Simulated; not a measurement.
## ZnO (P6_3mc), random displacements

The calculation used DFT LDA, scalar-relativistic, plane waves, PAW. Settings: plane waves to 420 eV, k-mesh 12×12×6 (Γ-centred), Gaussian smearing 0.05 eV. No spin polarisation. Energies are free energies at this smearing, counted from the undisturbed cell; pressure is positive in compression.

Reference structure (as given, not relaxed at this level):

```
CELL_PARAMETERS angstrom
3.24940 0.00000 0.00000
-1.62470 2.81406 0.00000
0.00000 0.00000 5.20380
ATOMIC_POSITIONS crystal
Zn 0.33333 0.66667 0.00000
Zn 0.66667 0.33333 0.50000
O 0.33333 0.66667 0.38210
O 0.66667 0.33333 0.88210
```

After a displacement of all atoms with no net shift and a strain of the cell, the run gives ΔE = 41.2 meV/atom; stress (xx, yy, zz, yz, xz, xy; compression positive) (-2.06, -2.42, -9.24, 1.12, -2.42, 1.42) GPa; gap on the mesh 0.80 eV.

```tsv
atom	Fx (eV/Å)	Fy	Fz
Zn1	-0.655	0.541	0.201
Zn2	-0.828	0.566	0.717
O3	0.826	-0.510	-0.799
O4	0.657	-0.596	-0.119
```

Q: Which displacements (Å, in the unstrained cell) and strain were applied?

A:
```csv
atom,ux,uy,uz
Zn1,0.03,-0.02,0.00
Zn2,0.08,-0.07,-0.03
O3,-0.07,0.04,0.04
O4,-0.03,0.05,-0.01
```
Strain (Voigt, engineering shear): (-0.0127, -0.0020, 0.0107, 0.0140, 0.0035, 0.0058).

Cost: 1 run of about 1.7 core-minutes, on Intel Xeon Processor @ 2.50GHz (Skylake/Cascade Lake) (shared hosts).